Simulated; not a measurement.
A relaxation of cell and atoms of LaNbO4 (I4_1/a) from a database structure with a plane-wave code, at the level PBEsol. The starting cell comes from a relaxation with PBE.

```yaml
crystal:
  lattice:
    - [-2.7162730434, 2.7162730434, 5.8687972237]
    - [2.7162730434, -2.7162730434, 5.8687972237]
    - [2.7162730434, 2.7162730434, -5.8687972237]
  atoms:
    - { symbol: La, position: [0.0, 0.0, 0.0] }
    - { symbol: La, position: [0.75, 0.25, 0.5] }
    - { symbol: Nb, position: [0.5, 0.5, 0.0] }
    - { symbol: Nb, position: [0.25, 0.75, 0.5] }
    - { symbol: O, position: [0.660688079, 0.5730815931, 0.4038274392] }
    - { symbol: O, position: [0.3230815931, 0.4192541538, 0.4123935141] }
    - { symbol: O, position: [1.0068606397, 0.910688079, 0.5876064859] }
    - { symbol: O, position: [0.1692541538, 0.2568606397, 0.5961725608] }
    - { symbol: O, position: [0.5807458462, -0.0068606397, 0.9038274392] }
    - { symbol: O, position: [0.7431393603, 0.339311921, 0.9123935141] }
    - { symbol: O, position: [0.4269184069, 0.8307458462, 0.0876064859] }
    - { symbol: O, position: [0.089311921, 0.6769184069, 0.0961725608] }
kpoints:
  mp_grid: { grid: [6, 6, 6] }
hamiltonian:
  xc: pbesol
scf:
  occupations: { method: fermi_dirac, width: 0.02 }
relax:
  f_tol: 0.005
  cell: {}
```

The trajectory has 9 recorded frames, each with fractional positions and then forces in eV/Å along x, y and z. Some frames, the last among them, repeat a geometry solved again on a basis re-selected at its cell; pressure is positive in compression.

Step 1: energy 0.0 meV/atom from step 1, largest force component 0.073 eV/Å, pressure -5.13 GPa; a = 7.014 Å, b = 7.014 Å, c = 7.014 Å, α = 134.43°, β = 134.43°, γ = 66.41°
```
La 0.0000 0.0000 0.0000     0.000   0.000   0.000
La 0.7500 0.2500 0.5000     0.000   0.000   0.000
Nb 0.5000 0.5000 0.0000     0.000   0.000   0.000
Nb 0.2500 0.7500 0.5000     0.000   0.000   0.000
O  0.6607 0.5731 0.4038    -0.052  -0.073   0.064
O  0.3231 0.4193 0.4124     0.073  -0.052   0.064
O  0.0069 0.9107 0.5876    -0.073   0.052   0.064
O  0.1693 0.2569 0.5962     0.052   0.073   0.064
O  0.5807 0.9931 0.9038    -0.052  -0.073  -0.064
O  0.7431 0.3393 0.9124     0.073  -0.052  -0.064
O  0.4269 0.8307 0.0876    -0.073   0.052  -0.064
O  0.0893 0.6769 0.0962     0.052   0.073  -0.064
```

Step 2 (rejected): energy +5.9 meV/atom from step 1, largest force component 0.430 eV/Å, pressure +7.53 GPa; a = 6.792 Å, b = 6.792 Å, c = 6.792 Å, α = 134.30°, β = 134.30°, γ = 66.62°
```
La 0.0000 0.0000 0.0000     0.000   0.000   0.000
La 0.7500 0.2500 0.5000     0.000   0.000   0.000
Nb 0.5000 0.5000 0.0000     0.000   0.000   0.000
Nb 0.2500 0.7500 0.5000     0.000   0.000   0.000
O  0.6609 0.5766 0.4133    -0.047  -0.430   0.089
O  0.3266 0.4133 0.4157     0.430  -0.047   0.089
O  0.9976 0.9109 0.5843    -0.430   0.047   0.089
O  0.1633 0.2476 0.5867     0.047   0.430   0.089
O  0.5867 0.0024 0.9133    -0.047  -0.430  -0.089
O  0.7524 0.3391 0.9157     0.430  -0.047  -0.089
O  0.4234 0.8367 0.0843    -0.430   0.047  -0.089
O  0.0891 0.6734 0.0867     0.047   0.430  -0.089
```

Step 3: energy -10.5 meV/atom from step 1, largest force component 0.013 eV/Å, pressure -0.82 GPa; a = 6.915 Å, b = 6.915 Å, c = 6.915 Å, α = 134.19°, β = 134.19°, γ = 66.80°
```
La 0.0000 0.0000 0.0000     0.000   0.000   0.000
La 0.7500 0.2500 0.5000     0.000   0.000   0.000
Nb 0.5000 0.5000 0.0000     0.000   0.000   0.000
Nb 0.2500 0.7500 0.5000     0.000   0.000   0.000
O  0.6570 0.5762 0.4063     0.003   0.013  -0.008
O  0.3262 0.4198 0.4191    -0.013   0.003  -0.008
O  0.0007 0.9070 0.5809     0.013  -0.003  -0.008
O  0.1698 0.2507 0.5937    -0.003  -0.013  -0.008
O  0.5802 0.9993 0.9063     0.003   0.013   0.008
O  0.7493 0.3430 0.9191    -0.013   0.003   0.008
O  0.4238 0.8302 0.0809     0.013  -0.003   0.008
O  0.0930 0.6738 0.0937    -0.003  -0.013   0.008
```

Question: How does the relaxation go on, and where does it end?

Answer:
Step 4: energy -11.2 meV/atom from step 1, largest force component 0.004 eV/Å, pressure +0.09 GPa; a = 6.899 Å, b = 6.899 Å, c = 6.899 Å, α = 134.19°, β = 134.19°, γ = 66.79°
```
La 0.0000 0.0000 0.0000     0.000   0.000   0.000
La 0.7500 0.2500 0.5000     0.000   0.000   0.000
Nb 0.5000 0.5000 0.0000     0.000   0.000   0.000
Nb 0.2500 0.7500 0.5000     0.000   0.000   0.000
O  0.6566 0.5766 0.4070     0.004   0.000  -0.002
O  0.3266 0.4196 0.4200     0.000   0.004  -0.002
O  0.9996 0.9066 0.5800     0.000  -0.004  -0.002
O  0.1696 0.2496 0.5930    -0.004   0.000  -0.002
O  0.5804 0.0004 0.9070     0.004   0.000   0.002
O  0.7504 0.3434 0.9200     0.000   0.004   0.002
O  0.4234 0.8304 0.0800     0.000  -0.004   0.002
O  0.0934 0.6734 0.0930    -0.004   0.000   0.002
```

Step 5 (rejected): energy -11.2 meV/atom from step 1, largest force component 0.019 eV/Å, pressure -0.12 GPa; a = 6.897 Å, b = 6.897 Å, c = 6.897 Å, α = 134.16°, β = 134.16°, γ = 66.83°
```
La 0.0000 0.0000 0.0000     0.000   0.000   0.000
La 0.7500 0.2500 0.5000     0.000   0.000   0.000
Nb 0.5000 0.5000 0.0000     0.000   0.000   0.000
Nb 0.2500 0.7500 0.5000     0.000   0.000   0.000
O  0.6562 0.5769 0.4072    -0.014  -0.019   0.019
O  0.3269 0.4197 0.4207     0.019  -0.014   0.019
O  0.9990 0.9062 0.5793    -0.019   0.014   0.019
O  0.1697 0.2490 0.5928     0.014   0.019   0.019
O  0.5803 0.0010 0.9072    -0.014  -0.019  -0.019
O  0.7510 0.3438 0.9207     0.019  -0.014  -0.019
O  0.4231 0.8303 0.0793    -0.019   0.014  -0.019
O  0.0938 0.6731 0.0928     0.014   0.019  -0.019
```

Step 6: energy -11.2 meV/atom from step 1, largest force component 0.001 eV/Å, pressure +0.02 GPa; a = 6.897 Å, b = 6.897 Å, c = 6.897 Å, α = 134.17°, β = 134.17°, γ = 66.83°
```
La 0.0000 0.0000 0.0000     0.000   0.000   0.000
La 0.7500 0.2500 0.5000     0.000   0.000   0.000
Nb 0.5000 0.5000 0.0000     0.000   0.000   0.000
Nb 0.2500 0.7500 0.5000     0.000   0.000   0.000
O  0.6564 0.5767 0.4070     0.001   0.000   0.000
O  0.3267 0.4197 0.4203     0.000   0.001   0.000
O  0.9994 0.9064 0.5797     0.000  -0.001   0.000
O  0.1697 0.2494 0.5930    -0.001   0.000   0.000
O  0.5803 0.0006 0.9070     0.001   0.000   0.000
O  0.7506 0.3436 0.9203     0.000   0.001   0.000
O  0.4233 0.8303 0.0797     0.000  -0.001   0.000
O  0.0936 0.6733 0.0930    -0.001   0.000   0.000
```

Step 7: energy -9.4 meV/atom from step 1, largest force component 0.001 eV/Å, pressure -0.23 GPa; a = 6.897 Å, b = 6.897 Å, c = 6.897 Å, α = 134.17°, β = 134.17°, γ = 66.83°
```
La 0.0000 0.0000 0.0000     0.000   0.000   0.000
La 0.7500 0.2500 0.5000     0.000   0.000   0.000
Nb 0.5000 0.5000 0.0000     0.000   0.000   0.000
Nb 0.2500 0.7500 0.5000     0.000   0.000   0.000
O  0.6564 0.5767 0.4070     0.001  -0.001   0.000
O  0.3267 0.4197 0.4203     0.001   0.001   0.000
O  0.9994 0.9064 0.5797    -0.001  -0.001   0.000
O  0.1697 0.2494 0.5930    -0.001   0.001   0.000
O  0.5803 0.0006 0.9070     0.001  -0.001   0.000
O  0.7506 0.3436 0.9203     0.001   0.001   0.000
O  0.4233 0.8303 0.0797    -0.001  -0.001   0.000
O  0.0936 0.6733 0.0930    -0.001   0.001   0.000
```

Step 8: energy -9.5 meV/atom from step 1, largest force component 0.000 eV/Å, pressure 0.00 GPa; a = 6.890 Å, b = 6.890 Å, c = 6.890 Å, α = 134.13°, β = 134.13°, γ = 66.88°
```
La 0.0000 0.0000 0.0000     0.000   0.000   0.000
La 0.7500 0.2500 0.5000     0.000   0.000   0.000
Nb 0.5000 0.5000 0.0000     0.000   0.000   0.000
Nb 0.2500 0.7500 0.5000     0.000   0.000   0.000
O  0.6561 0.5770 0.4072     0.000   0.000   0.000
O  0.3270 0.4198 0.4209     0.000   0.000   0.000
O  0.9989 0.9061 0.5791     0.000   0.000   0.000
O  0.1698 0.2489 0.5928     0.000   0.000   0.000
O  0.5802 0.0011 0.9072     0.000   0.000   0.000
O  0.7511 0.3439 0.9209     0.000   0.000   0.000
O  0.4230 0.8302 0.0791     0.000   0.000   0.000
O  0.0939 0.6730 0.0928     0.000   0.000   0.000
```

Step 9: energy -9.4 meV/atom from step 1, largest force component 0.000 eV/Å, pressure -0.01 GPa; a = 6.890 Å, b = 6.890 Å, c = 6.890 Å, α = 134.13°, β = 134.13°, γ = 66.88°
```
La 0.0000 0.0000 0.0000     0.000   0.000   0.000
La 0.7500 0.2500 0.5000     0.000   0.000   0.000
Nb 0.5000 0.5000 0.0000     0.000   0.000   0.000
Nb 0.2500 0.7500 0.5000     0.000   0.000   0.000
O  0.6561 0.5770 0.4072     0.000   0.000   0.000
O  0.3270 0.4198 0.4209     0.000   0.000   0.000
O  0.9989 0.9061 0.5791     0.000   0.000   0.000
O  0.1698 0.2489 0.5928     0.000   0.000   0.000
O  0.5802 0.0011 0.9072     0.000   0.000   0.000
O  0.7511 0.3439 0.9209     0.000   0.000   0.000
O  0.4230 0.8302 0.0791     0.000   0.000   0.000
O  0.0939 0.6730 0.0928     0.000   0.000   0.000
```

The walk took 7 steps, besides SCFs solved again on a fresh basis, and changed the volume by -4.3 %. The last SCF, on a fresh basis, lies 9.4 meV an atom below the first. Final cell: the symmetry is I4_1/a (No. 88, tetragonal); a = 5.370 Å, c = 11.500 Å in the conventional setting, 13.82 Å³ an atom. La has 8 O at 2.48–2.49 Å; Nb has 4 O at 1.87 Å; O has 1 Nb at 1.87 Å and 2 La at 2.48–2.49 Å.

It took 21 s on 1 × NVIDIA H100 80GB HBM3 with 2 threads of AMD EPYC 7R13 Processor (Zen 3), with other jobs on the host, load about 4.2 per core; peak host memory 1.2 GiB.

No spin polarisation and no zero-point or thermal motion.
